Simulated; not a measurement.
Calculated O-17 NMR of the central transition for K2SnH6O6

Cell: a Materials Project structure (computed, not necessarily an observed phase).

Space group R-3:H (No. 148); a = 6.6802, c = 12.6936 Å, γ = 120.00°.

```csv
site,Wyckoff,site symmetry,x,y,z
K,6c,3.,0.0000,0.0000,0.2908
Sn,3a,-3.,0.0000,0.0000,0.0000
H,18f,1,0.3399,0.2295,0.4710
O,18f,1,0.3743,0.1278,0.4272
```

One atom of each set is listed; the run and its k-mesh use a cell of 15 atoms with edges of 5.73, 5.73, 5.73 Å.

The numbers come from a DFT calculation (r2SCAN, plane waves and PAW, scalar-relativistic, 500 eV cutoff, Γ-centred 4×4×4 k-points, Fermi–Dirac smearing 0.02 eV).

O-17 has I = 5/2 and Q = -25.58 mb (Pyykkö 2018); at 35.2 T its Larmor frequency is ν₀ = 203.3 MHz. Only the quadrupole interaction is simulated: positions count from each site's isotropic chemical shift, and J coupling is left out, as are shift anisotropy and dipolar coupling, which fast spinning averages.

(1) Simulate the second-order pattern (fast magic-angle spinning, Gaussian broadening 0.1 kHz) of site O (1 H at 0.99 Å, 1 Sn at 2.11 Å; also 1 H at 1.90 Å, 3 K at 2.80–3.04 Å).

Results:

(1) The calculation gives C_Q = -6.68 MHz and η = 0.90, so ν_Q = 1.00 MHz and the centre of gravity lies at -8.21 ppm (-1.67 kHz).

```tsv
offset (kHz)	height
-3.948	0
-3.841	0
-3.733	4
-3.626	9
-3.519	15
-3.411	18
-3.304	18
-3.197	19
-3.089	20
-2.982	20
-2.875	21
-2.768	22
-2.660	23
-2.553	25
-2.446	26
-2.338	28
-2.231	31
-2.124	43
-2.016	76
-1.909	100
-1.802	98
-1.694	97
-1.587	77
-1.480	62
-1.372	54
-1.265	49
-1.158	45
-1.051	41
-0.943	39
-0.836	36
-0.729	34
-0.621	33
-0.514	31
-0.407	30
-0.299	29
-0.192	28
-0.085	25
0.023	8
0.130	0
0.237	0
```

The largest force is 0.5 eV/Å, so the atoms aren't at the calculated equilibrium and relaxing them would move these values. Without spin–orbit coupling (the program notes it for Sn) the gradients can shift by some per cent, and by up to a factor of two, as the program warns.

Hardware: 1 thread of Intel Xeon Platinum 8488C (Sapphire Rapids) (x86_64; 2 cores open to the job, memory cap 2.5 GiB, no GPU), a shared host with a load of 0.2 a core. Wall time 17 s, CPU time 17 s, peak memory 0.93 GiB.
